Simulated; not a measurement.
# LaCuSO: a single point and what it writes

One self-consistent run on LaCuSO (a database entry, slightly rescaled), nothing relaxed, to see whether it is a metal or has a gap, how the charge is shared and how far the cell is from equilibrium.

Program: an electronic-structure code. Level of theory: DFT, PBE, no spin polarisation, plane waves, PAW. These are calculated values, not measurements.

**Measured values to compare with.**

“Optimizing accuracy and efficacy in data-driven materials discovery for the solar production of hydrogen”, 2021, arxiv:2102.01154 quotes, for a bulk crystal of LaCuSO: band gap 3.1 eV.

How close the calculation comes is told below.

## Step 1: The system as given

It takes space group P4/nmm (No. 129, tetragonal). Conventional cell: a = 4.005 Å, b = 4.005 Å, c = 8.536 Å, α = 90.00°, β = 90.00°, γ = 90.00°. O (site symmetry -4m2) has 4 La at 2.37 Å as nearest neighbours. S (site symmetry 4mm) has 4 Cu at 2.43 Å as nearest neighbours. La (site symmetry 4mm) has 4 O at 2.37 Å as nearest neighbours. Around Cu (site symmetry -4m2) lie 4 S at 2.43 Å.

In its conventional cell, by symmetry (the run takes the cell typed in the input):

```cif
data_structure
_symmetry_space_group_name_H-M 'P4/nmm:1'
_symmetry_Int_Tables_number 129
_cell_length_a 4.0051
_cell_length_b 4.0051
_cell_length_c 8.5364
_cell_angle_alpha 90.000
_cell_angle_beta 90.000
_cell_angle_gamma 90.000
_cell_volume 136.93
loop_
_atom_site_label
_atom_site_type_symbol
_atom_site_symmetry_multiplicity
_atom_site_Wyckoff_symbol
_atom_site_fract_x
_atom_site_fract_y
_atom_site_fract_z
_atom_site_occupancy
O1 O 2 a 0.50000 0.50000 0.00000 1
S1 S 2 c 0.50000 0.00000 0.66100 1
La1 La 2 c 0.50000 0.00000 0.14780 1
Cu1 Cu 2 b 0.50000 0.50000 0.50000 1
```

The run starts from a saved solution of this cell (checkpoint.read), perhaps found on another mesh.

## Step 2: The calculation

Contents of input.yaml:

```yaml
crystal:
  lattice:
    - [4.005136, 0.0, 0.0]
    - [0.0, 4.005136, 0.0]
    - [0.0, 0.0, 8.536369]
  atoms:
    - { symbol: O, position: [0.25, 0.75, 0.0] }
    - { symbol: O, position: [0.75, 0.25, 0.0] }
    - { symbol: S, position: [0.25, 0.25, 0.661] }
    - { symbol: S, position: [0.75, 0.75, 0.339] }
    - { symbol: La, position: [0.25, 0.25, 0.1478] }
    - { symbol: La, position: [0.75, 0.75, 0.8522] }
    - { symbol: Cu, position: [0.25, 0.75, 0.5] }
    - { symbol: Cu, position: [0.75, 0.25, 0.5] }
  symmetry: { tolerance: 0.0003 }
kpoints:
  mp_grid: { grid: [6, 6, 3], shift: [0, 0, 0] }
  band_path:
    path:
      - [0.0, 0.0, 0.0]
      - [0.0, 0.5, 0.0]
      - [0.5, 0.5, 0.0]
      - [0.0, 0.0, 0.0]
      - [0.0, 0.0, 0.5]
      - [0.0, 0.5, 0.5]
      - [0.5, 0.5, 0.5]
      - [0.0, 0.0, 0.5]
      - [0.0, 0.5, 0.0]
      - [0.0, 0.5, 0.5]
      - [0.5, 0.5, 0.0]
    npoints: 6
magnetization:
  spin_polarized: false
scf:
  occupations: { method: fermi_dirac }
  lower_state_search: "off"
  max_iter: 200
hamiltonian:
  pseudopotentials: { kind: paw }
  xc: pbe
basis:
  ecutwfc: 420
  fft_grid_basis: typed
output:
  forces: true
  stress: true
  eigenvalues: true
  bader: true
  populations: true
  elf: true
  write_potential: true
  volumetric_format: npy
  dos:
    e_range: [-12, 8]
    de: 0.05
    projected: { site_lists: { Cu: [Cu], La: [La], O: [O], S: [S] } }
checkpoint:
  read: saved_state
```

The program printed:

```text
Warning: checkpoint.read: basis.xc_grid differs: saved 1, current 2 (points along each axis for each point of the dense box; where the key is left out runs that use forces, runs that use the stress, dielectric runs by a finite field, finite-displacement phonons, runs of phonons.displacement_patterns under a GGA or a meta-GGA, phonons by method: dfpt, dielectric runs by the response, runs on support functions, runs on PAW files under a meta-GGA or a hybrid on one, runs at kind: all_electron or under a hybrid on a GGA, runs under a text's formulas of a gradient, and runs on PAW files that evaluate rPW86 or Becke's exchange or LYP's correlation can take a finer level, which can go by the root key accuracy; a number is taken as typed: the saved number, typed, holds this deck to the state's level, where the deck is accepted there); the SCF iterates at this deck's level from the saved density; a trajectory continued from that state goes on on another energy surface; basis.xc_grid: 1, typed and accepted, keeps it on the saved one
Warning: RAYON_NUM_THREADS=1 ignored (pool sized by the plan → 1); use --threads N
La: projections on atomic orbitals take those of the free atom [Kr 4d10] 4f0 5s2 5p6 5d1 6s2, of charge +0.00 (hamiltonian.pseudopotentials.projection_atoms); the dataset's partial waves leave at most 1.9e-5 of an orbital's norm unspanned inside its sphere
Engine: dft, aarch64-unknown-linux-gnu
Pseudopotentials: kind: paw
Pseudopotential: O, paw, valence charge 6, recommended cutoff 420 eV (normal), O.paw
Pseudopotential: S, paw, valence charge 6, recommended cutoff 420 eV (normal), S.paw
Pseudopotential: La, paw, valence charge 11, recommended cutoff 420 eV (normal), La.paw
Pseudopotential: Cu, paw, valence charge 19, recommended cutoff 420 eV (normal), Cu.paw
Functional definition: PBE
  parameter kappa = 0.804
  parameter beta = 0.06672455060314922
  exchange = pbe_x(kappa = kappa, mu = beta*pi^2/3)
  correlation = pbe_c(beta = beta)
Crystal: 8 atoms, lattice volume = 136.933 Å³
Basis set: ecut = 420 eV, 2693 PW (Γ), exchange–correlation on 54×54×120 points (8 copies of the dense FFT grid, shifted against one another)
Bands: 51, of which v1, the nominal top of the filled ones, is band 42 counted from 1 (41 counted from 0)
Symmetry: 16 space group operations
Space group: P4/nmm (ITA 129), of the structure as read, at distance tolerance 1.5e-3 Å
k-points: 20 of 108
Non-local potential: O, projectors of the file, l = 0: 2, l = 1: 2, l = 2: 1
Non-local potential: S, projectors of the file, l = 0: 2, l = 1: 2, l = 2: 2
Non-local potential: La, projectors of the file, l = 0: 3, l = 1: 2, l = 2: 2, l = 3: 3
Non-local potential: Cu, projectors of the file, l = 0: 3, l = 1: 2, l = 2: 3, l = 3: 1
PAW form: soft (Blöchl's): semilocal exchange-correlation on the pseudo side does not see the compensation charge
PAW one-centre angular grid: O, 110 points (default); XC on 64 Gauss nodes
PAW one-centre angular grid: S, 110 points (default); XC on 64 Gauss nodes
PAW one-centre angular grid: La, 590 points (default); XC on 64 Gauss nodes
PAW one-centre angular grid: Cu, 590 points (default); XC on 64 Gauss nodes
Initial density: read from a saved state, or passed on in memory by an earlier SCF of this step, an earlier step, the calling program or the single point that the run made first
Initial wavefunctions: pseudopotential atomic-orbital guess
Functional: x = pbe(κ = 0.804, μ = 0.2195149727645171), c = pbe(β = 0.06672455060314922)
iter 1 solved again at ethr=4.76e-6 eV; its pass at ethr=3.10e-3 eV (dr2=4.00e-3 eV) is discarded
SCF iter   1: F=—  HF=-28700.929641 eV  |F-HF|=—  |Δ(HF+E_count)|=         —  Δρ=9.38e-4  dr2=1.20e-3  ethr=4.76e-6  ⟨swp⟩=3.0  Hψ=6234  notcnv=0
preconditioner: auto → Resta (q_TF=auto, 2.515 Å⁻¹)  ε∞=7.9  [insulator: Δε(μ)=1.674 eV  Ē_g=9.643 eV  σ=0.100 eV  W_gap=1.00  n_scr=38 (ndim 8)  ℏωp=25.4 eV  f_vac=0.000  D(μ)=0.00/eV (n_scr^D=0)  ε∞_Penn≈7.9]
SCF iter   2: F=—  HF=-28700.929944 eV  |F-HF|=—  |Δ(HF+E_count)|=   3.03e-4  Δρ=5.30e-4  dr2=4.68e-4  ethr=1.43e-6  ⟨swp⟩=2.0  Hψ=1432  notcnv=0
SCF iter   3: F=—  HF=-28700.929992 eV  |F-HF|=—  |Δ(HF+E_count)|=   4.79e-5  Δρ=4.28e-4  dr2=1.99e-4  ethr=5.57e-7  ⟨swp⟩=2.1  Hψ=1526  notcnv=0
SCF iter   4: F=—  HF=-28700.930026 eV  |F-HF|=—  |Δ(HF+E_count)|=   3.42e-5  Δρ=1.14e-4  dr2=3.54e-5  ethr=2.37e-7  ⟨swp⟩=2.0  Hψ=1438  notcnv=0
SCF iter   5: F=—  HF=-28700.929968 eV  |F-HF|=—  |Δ(HF+E_count)|=   5.75e-5  Δρ=5.89e-5  dr2=6.50e-6  ethr=4.21e-8  ⟨swp⟩=2.1  Hψ=1551  notcnv=0
SCF iter   6: F=—  HF=-28700.929969 eV  |F-HF|=—  |Δ(HF+E_count)|=   9.93e-7  Δρ=1.05e-5  dr2=2.28e-7  ethr=7.74e-9  ⟨swp⟩=2.0  Hψ=1621  notcnv=0
SCF iter   7: F=—  HF=-28700.929969 eV  |F-HF|=—  |Δ(HF+E_count)|=   1.72e-7  Δρ=1.29e-5  dr2=1.72e-7  ethr=1.19e-10  ⟨swp⟩=12.4  Hψ=8120  notcnv=0
SCF iter   8: F=-28700.929969 eV  HF=-28700.929969 eV  |F-HF|=1.63e-9  |Δ(HF+E_count)|=   9.46e-9  Δρ=9.79e-7  dr2=1.79e-9  ethr=1.19e-10  ⟨swp⟩=6.0  Hψ=6481  notcnv=0
SCF 1 converged in 8 iterations: F = -28700.929969 eV  dr2 = 1.79e-9
NSCF: frozen V_eff on 61 k-points
SCF converged after 8 iterations
Free energy (F): -28700.929969 eV
Harris-Foulkes:  -28700.929969 eV  (|F-HF|=1.63e-9)
Internal energy: -28700.929923 eV  (E = F + TS)
E sigma→0 (E₀):  -28700.929946 eV
Entropy (-TS):   -0.000046 eV (-0.006 meV/atom)
Fermi energy:    12.228692 eV
--- Per-component energies (eV) ---
  E_band       = -879.669888
  E_kinetic    = 1552.423637
  E_local      = -13922.580983  (includes V_loc(G=0)·N_el)
  E_nonlocal   = 1144.029843
  E_hartree    = 6190.664914
  E_xc         = -800.481623
  E_vxc        = -890.718821  (∫ρ·V_xc dr)
  E_paw        = -15693.250387  (= ΣΔE_a)
  E_vpaw       = -1144.158100  (= ΣTr[D̂ρ^β])
  E_aug_tail   = 0.005531  (compensation charges beyond the density's cutoff)
  E_ewald      = -7171.740855
  E_smearing   = -0.000046  (= −TS)
  E_closure    = 0.000000  (closes the sum)
  Σ components = -28700.929969   (vs F -28700.929969, Δ=0.00e0)
--- Forces (eV/Å), atoms counted from 1 ---
  atom   1  O      0.00000000     0.00000000    -0.00000000
  atom   2  O      0.00000000     0.00000000    -0.00000000
  atom   3  S      0.00000000     0.00000000    -0.10418414
  atom   4  S      0.00000000     0.00000000     0.10418414
  atom   5  La     0.00000000     0.00000000     0.02229400
  atom   6  La     0.00000000     0.00000000    -0.02229400
  atom   7  Cu     0.00000000     0.00000000    -0.00000000
  atom   8  Cu     0.00000000     0.00000000     0.00000000
  max |Σ_I F_I| component: 5.55e-17 eV/Å
--- Stress (GPa, compression-positive) ---
       -0.362101       0.000000       0.000000
        0.000000      -0.362101       0.000000
        0.000000       0.000000       0.028624
  P = ⅓ Tr σ = -0.2319 GPa (-2.319 kbar)
--- Band table (eV; the first three rows and the last of 20) ---
  k-point 0: bands = ["-100.4362", "-100.4342", "-57.8555", "-57.8527", "-57.8338", "-57.8338", "-57.8186", "-57.8186", "-20.4051", "-20.1952", "-7.6125", "-6.1614", "-4.2254", "-4.2254", "-3.9924", "-3.7754", "-3.7754", "-2.9194", "-1.6011", "-1.2963", "6.1402", "6.4095", "7.1367", "7.1937", "7.1937", "7.2499", "7.2499", "7.8157", "7.9113", "7.9113", "8.5253", "8.9189", "8.9189", "9.2991", "9.4606", "9.7602", "9.9133", "9.9133", "10.1446", "10.9641", "11.3423", "11.3423", "13.0192", "13.1232", "13.5834", "13.6367", "14.3936", "14.5245", "14.5245", "14.6149", "14.6149"]
  k-point 1: bands = ["-100.4362", "-100.4341", "-57.8555", "-57.8527", "-57.8338", "-57.8338", "-57.8186", "-57.8186", "-20.4050", "-20.1953", "-7.6107", "-6.1613", "-4.2254", "-4.2254", "-4.0520", "-3.7755", "-3.7755", "-2.7441", "-1.8444", "-1.1682", "5.7473", "6.9607", "7.0672", "7.0672", "7.1252", "7.4786", "7.4786", "7.7291", "7.7831", "7.7831", "8.5253", "8.9483", "8.9483", "9.3388", "9.5154", "9.7597", "9.9463", "9.9463", "10.1446", "10.6687", "11.2745", "11.2745", "13.0691", "13.4649", "13.5072", "13.6592", "14.3921", "14.5909", "14.5909", "14.6352", "14.6352"]
  k-point 2: bands = ["-100.4360", "-100.4343", "-57.8553", "-57.8529", "-57.8328", "-57.8328", "-57.8197", "-57.8196", "-20.3781", "-20.1955", "-7.6388", "-6.5625", "-4.1820", "-4.0764", "-4.0266", "-3.7903", "-3.7697", "-2.5657", "-1.6907", "-1.2851", "6.1612", "6.5099", "7.1429", "7.1889", "7.2525", "7.2848", "7.3444", "7.6849", "7.8009", "7.9408", "8.5771", "8.7556", "8.9306", "9.3064", "9.4531", "9.6283", "9.6694", "9.7576", "10.2794", "10.9069", "10.9135", "11.2393", "13.3747", "13.4614", "14.0134", "14.1093", "14.3213", "14.4549", "14.4684", "14.5472", "14.5873"]
  k-point 19: bands = ["-100.4351", "-100.4351", "-57.8541", "-57.8541", "-57.8353", "-57.8353", "-57.8173", "-57.8173", "-20.1920", "-20.1920", "-7.9024", "-7.9024", "-4.2258", "-4.2258", "-4.2239", "-4.2239", "-2.1400", "-2.1400", "-1.3629", "-1.3629", "5.6757", "5.6757", "6.8610", "6.8610", "7.3535", "7.3535", "8.3462", "8.3462", "8.7332", "8.7332", "8.8584", "8.8584", "8.9372", "8.9372", "9.0340", "9.0340", "9.5441", "9.5441", "9.5917", "9.5917", "10.2546", "10.2546", "14.1663", "14.1663", "14.3514", "14.3514", "14.5440", "14.5440", "14.6424", "14.6424", "14.6986"]
--- Löwdin populations: 8 sites ---
  site symbol       q [e]
     0      O      6.4843
     1      O      6.4843
     2      S      6.6110
     3      S      6.6110
     4     La     10.2832
     5     La     10.2832
     6     Cu     18.4165
     7     Cu     18.4165
  spilling = 0.004882 (of n_electrons = 84.000000)
--- Bader charges: 8 sites ---
  site symbol  charge [e]  shift [e]
     0      O     -1.2896     0.0004
     1      O     -1.2896     0.0004
     2      S     -1.0619     0.0024
     3      S     -1.0619     0.0024
     4     La      1.9732     0.0004
     5     La      1.9732     0.0004
     6     Cu      0.3782     0.0024
     7     Cu      0.3782     0.0024
  estimated error of the sums over rays = 3.9e-4 e
```

It took 79 s on 1 thread of an Arm CPU, shared host; peak memory 0.54 GiB.

## Step 3: Forces and stress

Sizes of the largest forces and where they point against the nearest neighbour:

```
atom  force (eV/Å)  nearest  distance (Å)             direction
  S3         0.104      Cu7          2.43  (others are as near)
  S4         0.104      Cu7          2.43  (others are as near)
 La5         0.022       O1          2.37  (others are as near)
 La6         0.022       O1          2.37  (others are as near)
```

Diagonalising the stress gives -0.36, -0.36, 0.03 GPa, so P = -0.23 GPa (positive in compression).

## Step 4: Band structure

bands.tsv at the labelled points (eV, zero at the valence-band top on the mesh):

```csv
point,band 40,band 41,band 42,band 43,band 44,band 45
Γ,-0.38,0.00,0.00,1.68,1.78,2.24
X,-0.70,-0.66,-0.66,2.20,2.20,2.64
M,-1.74,-1.09,-1.09,2.78,2.78,2.96
Γ,-0.38,0.00,0.00,1.68,1.78,2.24
Z,-0.77,-0.09,-0.09,1.75,2.11,2.23
R,-0.64,-0.61,-0.61,2.26,2.26,2.66
A,-1.75,-1.09,-1.09,2.84,2.84,3.03
Z,-0.77,-0.09,-0.09,1.75,2.11,2.23
X,-0.70,-0.66,-0.66,2.20,2.20,2.64
R,-0.64,-0.61,-0.61,2.26,2.26,2.66
M,-1.74,-1.09,-1.09,2.78,2.78,2.96
```

The same bands between the corners:

```
distance (1/Å)  band 42  band 43
          0.00     0.00     1.68
          0.26    -0.10     2.03
          0.52    -0.36     2.16
          0.78    -0.66     2.20
          1.05    -0.69     2.38
          1.31    -0.98     2.56
          1.57    -1.09     2.78
          1.94    -0.82     2.50
          2.31    -0.45     2.50
          2.68     0.00     1.68
          2.80    -0.02     1.69
          2.92    -0.07     1.73
          3.05    -0.09     1.75
          3.31    -0.20     2.09
          3.57    -0.42     2.23
          3.83    -0.61     2.26
          4.09    -0.68     2.54
          4.35    -1.00     2.74
          4.61    -1.09     2.84
          4.98    -0.83     2.59
          5.35    -0.29     2.49
          5.72    -0.09     1.75
          6.01    -0.17     2.07
          6.30    -0.38     2.16
          6.59    -0.66     2.20
          6.71    -0.64     2.21
          6.84    -0.62     2.25
          6.96    -0.61     2.26
          7.25    -0.68     2.50
          7.54    -0.98     2.61
          7.83    -1.09     2.78
```

## Step 5: States by energy

States per cell by energy window, from dos.tsv and pdos.tsv (tetrahedra; eV from the Fermi level):

```csv
from,to,total,Cu d,La d,La f,O p,S p
-5.0,-4.5,5.96,1.14,0.69,0.05,1.47,2.37
-4.5,-4.0,4.85,0.72,0.54,0.12,2.39,0.84
-4.0,-3.5,3.33,0.66,0.24,0.12,1.91,0.24
-3.5,-3.0,6.49,3.85,0.17,0.13,2.01,0.10
-3.0,-2.5,7.45,6.80,0.05,0.03,0.21,0.22
-2.5,-2.0,1.42,1.08,0.04,0.01,0.04,0.21
-2.0,-1.5,4.43,2.98,0.12,0.05,0.08,1.06
-1.5,-1.0,2.38,1.20,0.08,0.04,0.06,0.92
-1.0,-0.5,0.08,0.04,0.00,0.00,0.00,0.04
-0.5,0.0,0.00,0.00,0.00,0.00,0.00,0.00
0.0,0.5,0.00,0.00,0.00,0.00,0.00,0.00
0.5,1.0,0.02,0.00,0.01,0.01,0.00,0.00
1.0,1.5,1.25,0.03,0.35,0.31,0.02,0.09
1.5,2.0,4.51,0.10,1.36,1.74,0.09,0.19
```

On the mesh the valence top lies at -0.89 eV and the conduction bottom at 0.79 eV on this scale. The bands computed are complete only to about 2.3 eV above the Fermi level.

## Step 6: Charges

Gathered by element (positive charge: electrons given up): Löwdin charges also hold the electrons that the projection spills.

```csv
element,atoms,Bader charge (e),Bader volume (Å³),Löwdin charge (e)
O,2,-1.29,12.8,-0.48
S,2,-1.06,22.9,-0.61
La,2,+1.97,19.3,+0.72
Cu,2,+0.38,13.4,+0.58
```

Löwdin charges rest on a small set of atomic orbitals that misses 0.5 % of the electrons, so they need not add up to the cell's charge and can differ from Bader's even in sign.

## Step 7: Real-space fields

Maps in the plane spanned by a and b at height 0.000 along c (axes of the input's cell), one cell: a runs left to right (12 points from zero), b bottom to top (12 points), 90° apart. Inside the augmentation spheres the fields are the smooth ones.

Valence density. Ten steps from '0' (0.13 e/Å³) to '9' (7.68 e/Å³), finer at the low end (step k begins (100^(k/10) - 1)/99 of the way up):
```
135653100100
258985201110
369996311111
258985201110
135653100100
012321012321
100100135653
201110258985
311111369996
201110258985
100100135653
012321012321
```

ELF. Ten even steps from '0' (0.06) to '9' (0.82):
```
179997100000
399799301210
497279402420
399799301210
179997100000
013431013431
100000179997
301210399799
402420497279
301210399799
100000179997
013431013431
```

Atoms within 0.2 Å of the plane, in fractions of a and b: O at (0.25, 0.75), O at (0.75, 0.25).

Scans along the contacts give these minima of the density:

| contact | length (Å) | minimum at (fraction) | density (e/Å³) | ELF |
| --- | --- | --- | --- | --- |
| O1–La5 | 2.367 | 0.45 | 0.463 | 0.23 |
| S3–Cu7 | 2.429 | 0.55 | 0.389 | 0.20 |
| Cu7–Cu8 | 2.832 | 0.50 | 0.175 | 0.16 |

## Step 8: Results

| quantity | value |
| --- | --- |
| largest force | 0.104 eV/Å on S |
| pressure | -0.2 GPa |
| formation energy (elements from separate runs) | -2.04 eV/atom |
| gap (mesh and path) | 1.68 eV, direct |
| Bader charges | O -1.29, S -1.06, La +1.97, Cu +0.38 e |

In words: There is a gap of 1.68 eV, direct at the points sampled; within 0.7 eV of the edges the states project mainly on Cu d (50 %) and S p (39 %) below and La d (28 %), La f (25 %) and Cu s (15 %) above. Gaps from semilocal functionals tend to lie below the measured ones. The cell is close to its equilibrium volume (-0.2 GPa). Against the elements' reference phases (O2 molecule, alpha-S8 (Fddd), La dhcp, Cu fcc; separate runs with the same functional) the formation energy is -2.04 eV per atom, so it holds against falling apart into elements. S feels the largest force, 0.10 eV/Å, so the positions are not relaxed.

Against the measured gap of LaCuSO, 3.1 eV (quoted in “Optimizing accuracy and efficacy in data-driven materials discovery for the solar production of hydrogen”, 2021, arxiv:2102.01154), the calculated 1.68 eV is off by -45.9 %. The calculation is for zero temperature, without spin-orbit coupling, at a pressure of -0.2 GPa, and reads a Kohn-Sham gap on the points sampled.
